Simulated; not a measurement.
TaNbCN: energy from the work of forces and stress

```yaml
crystal:
  lattice:
    - [1.58245, 0.91363, 5.19178]
    - [-1.58245, 0.91363, 5.19178]
    - [0.00000, -1.82726, 5.19178]
  atoms:
    - { symbol: Ta, position: [0.25590, 0.25590, 0.25590] }
    - { symbol: Nb, position: [0.74245, 0.74245, 0.74245] }
    - { symbol: C, position: [0.99772, 0.99772, 0.99772] }
    - { symbol: N, position: [0.50393, 0.50393, 0.50393] }
```

Computed with DFT PBE, scalar-relativistic, plane waves, PAW.

Cutoff 420 eV; k points 15×15×15 on the computed 4-atom cell (Γ-centred); Gaussian smearing, width 0.10 eV; no spin polarisation.

At the start the stress (GPa, compression positive, xx yy zz yz xz xy) is -3.32 -3.32 -2.71 0.00 0.00 0.00 and the forces (eV/Å) are Ta1 (0.00, 0.00, -0.04); Nb2 (0.00, 0.00, 0.03); C3 (0.00, 0.00, 0.19); N4 (0.00, 0.00, -0.18). Each variant moves atoms by u and then strains the cell by ε, so an atom ends at (r + u)(1 + ε); shears are tensor components, each standing twice in ε. The starting volume is 45.04 Å³.

Variant 1: no strain, moves (Å) N4 (-0.207, 0.027, 0.084). There the stress is 0.87 -1.23 3.42 2.45 -5.49 -2.62 GPa and the forces (eV/Å) are Ta1 (-0.81, 0.32, 0.58); Nb2 (-0.30, 0.01, 0.23); C3 (-0.47, 0.07, 0.50); N4 (1.59, -0.40, -1.32).

Variant 2: strain (xx yy zz yz xz xy, %) -3.09 -3.09 -0.09 0.00 0.00 0.00, moves (Å) Ta1 (0.000, 0.000, 0.153); Nb2 (0.000, 0.000, -0.076); C3 (0.000, 0.000, 0.025); N4 (0.000, 0.000, -0.101). There the stress is 33.96 33.96 22.89 0.00 0.00 0.00 GPa and the forces (eV/Å) are Ta1 (0.00, 0.00, -6.19); Nb2 (0.00, 0.00, 4.98); C3 (0.00, 0.00, 0.29); N4 (0.00, 0.00, 0.92).

Variant 3: strain (xx yy zz yz xz xy, %) -1.66 -1.66 -7.66 0.00 0.00 0.00, moves (Å) Ta1 (0.000, 0.000, -0.001); Nb2 (0.000, 0.000, -0.094); C3 (0.000, 0.000, 0.070); N4 (0.000, 0.000, 0.025). There the stress is 38.02 38.02 60.00 0.00 0.00 0.00 GPa and the forces (eV/Å) are Ta1 (0.00, 0.00, -1.72); Nb2 (0.00, 0.00, 4.77); C3 (0.00, 0.00, -1.65); N4 (0.00, 0.00, -1.40).

Variant 4: strain (xx yy zz yz xz xy, %) 6.14 6.14 0.14 0.00 0.00 0.00, moves (Å) Ta1 (0.000, 0.000, 0.039); Nb2 (0.000, 0.000, 0.001); C3 (0.000, 0.000, -0.045); N4 (0.000, 0.000, 0.006). There the stress is -34.53 -34.53 -19.14 0.00 0.00 0.00 GPa and the forces (eV/Å) are Ta1 (0.00, 0.00, -0.23); Nb2 (0.00, 0.00, -0.34); C3 (0.00, 0.00, 0.76); N4 (0.00, 0.00, -0.18).

Task: Estimate each change of free energy from forces and stresses by the trapezoid rule along the path (r + tu)(1 + tε), t from 0 to 1, and compare with the computed change.

Result: The derivative of the energy along the path is −F·u(1 + tε) for the atoms and −V σ(1 + tε)⁻¹ : ε for the cell, with F, σ and V taken at t (σ positive in compression; 1 eV/Å³ = 160.2 GPa). Averaging t = 0 and t = 1 gives, in meV per atom:
| variant | work on atoms | work on cell | sum | computed |
| --- | --- | --- | --- | --- |
| 1 | 58.2 | 0.0 | 58.2 | 53.6 |
| 2 | 174.2 | 64.9 | 239.1 | 214.5 |
| 3 | 68.4 | 185.2 | 253.6 | 234.5 |
| 4 | 7.0 | 174.0 | 181.0 | 193.6 |

The rule is exact for a quadratic energy surface and overshoots a term ct³ by c/2, so the difference between the last two columns measures the net anharmonic part along the path (terms of opposite sign can cancel, and the finite basis adds a little): 7 to 11 % here.

Spin–orbit coupling is left out, which can shift energies with elements as heavy as these. Spin polarisation was left out, and a magnetic state may lie lower.

Timing: 5 timed runs behind this (PBE single point; inputs of 4 atoms) needed 49 s to 4.2 min of wall time each (median 56 s), on one thread (processor not recorded). Launch command: `dft run input.yaml --threads 1 --pin off --max-ram 1331MiB --backend cpu --events-out ev --progress --plain --runs-dir out`. The program was a development build.
